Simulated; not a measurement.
What moves the pressure of HfPt?

```
CELL_PARAMETERS angstrom
3.32978 0.00000 0.00000
0.00000 3.32978 0.00000
0.00000 0.00000 3.32978
ATOMIC_POSITIONS crystal
Hf 0.00000 0.00000 0.00000
Pt 0.50000 0.50000 0.50000
```

Atoms are numbered in the order listed.

Structure from Materials Project entry mp-11455 (possibly hypothetical), not relaxed further.

Method: DFT, r2SCAN, all-electron LAPW, scalar-relativistic.

The runs use a Γ-centred 11×11×11 k mesh, Fermi–Dirac smearing of 0.03 eV, basis error target 0.25 meV/atom, no spin polarisation.

Spin–orbit coupling is off unless a change turns it on.

In this reference run the pressure is -2.3 GPa (positive in compression). Each change below is made alone, on the same k mesh, with fractional coordinates held unless an atom is moved; x, y and z are the Cartesian axes.

(1) Order the changes by the shift of the pressure, most negative first.
A. functional lda
B. volume scaled by 1.03
C. no relativity
D. volume scaled by 0.97
E. functional pbe
F. functional pbesol

## Answers

(1) A (-7.9 GPa), B (-5.1 GPa), F (-3.3 GPa), E (+3.4 GPa), D (+6.0 GPa), C (+17.6 GPa).

Timing: 7 timed runs behind this (inputs of 2 atoms) took 24 to 36 s of wall time each (median 28 s), on one thread (processor not recorded). Launch command: `dft run input.yaml --threads 1 --pin off --max-ram 2048MiB --backend cpu --events-out ev --progress --plain --runs-dir out`. The program was a development build.
